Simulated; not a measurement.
LuN:

```
Lu N
1.0
     0.00000    2.38300    2.38300
     2.38300    0.00000    2.38300
     2.38300    2.38300    0.00000
Lu N
1 1
Direct
  0.00000 0.00000 0.00000
  0.50000 0.50000 0.50000
```

```yaml
Program: an electronic-structure code
Task: relaxation of cell and atoms
Functional: PBEsol
Potentials_or_basis: all-electron LAPW, scalar-relativistic
Basis_error_allowed: 0.001 eV/atom
k_mesh: 10 × 10 × 10
Occupations: fermi-dirac, width 0.05 eV
Spin: no spin polarisation
```

At the start: volume 13.53 Å³/atom.

**Question.** How do energy, volume and symmetry change on relaxing?

**Answer.** Over 5 steps the energy falls by 12.0 meV/atom and the volume is 12.99 Å³/atom (-4.0 %); space group Fm-3m (No. 225, to 0.05 Å).

The path:
```tsv
step	energy change (eV)	largest force (eV/Å)	volume (Å³)
1	0.0000	0.0000	27.06
2	-0.0134	0.0000	25.30
3	-0.0240	0.0000	26.02
4	-0.0240	0.0000	25.98
5	-0.0240	0.0000	25.98
```

Final structure:
```
Lu N
1.0
     0.00000    2.35088    2.35088
     2.35088    0.00000    2.35088
     2.35088    2.35088    0.00000
Lu N
1 1
Direct
  0.00000 0.00000 0.00000
  0.50000 0.50000 0.50000
```

Run time: the PBEsol cell relaxation behind this (2 atoms in its input) took 30 s of wall time on one thread of AMD EPYC 7R13 (Zen 3), with a peak memory of 0.38 GiB. Command: `dft run input.yaml --threads 1 --pin off --max-ram 3072MiB --backend cpu --events-out ev --progress --plain --runs-dir out`. The host was shared, and the program was a development build.
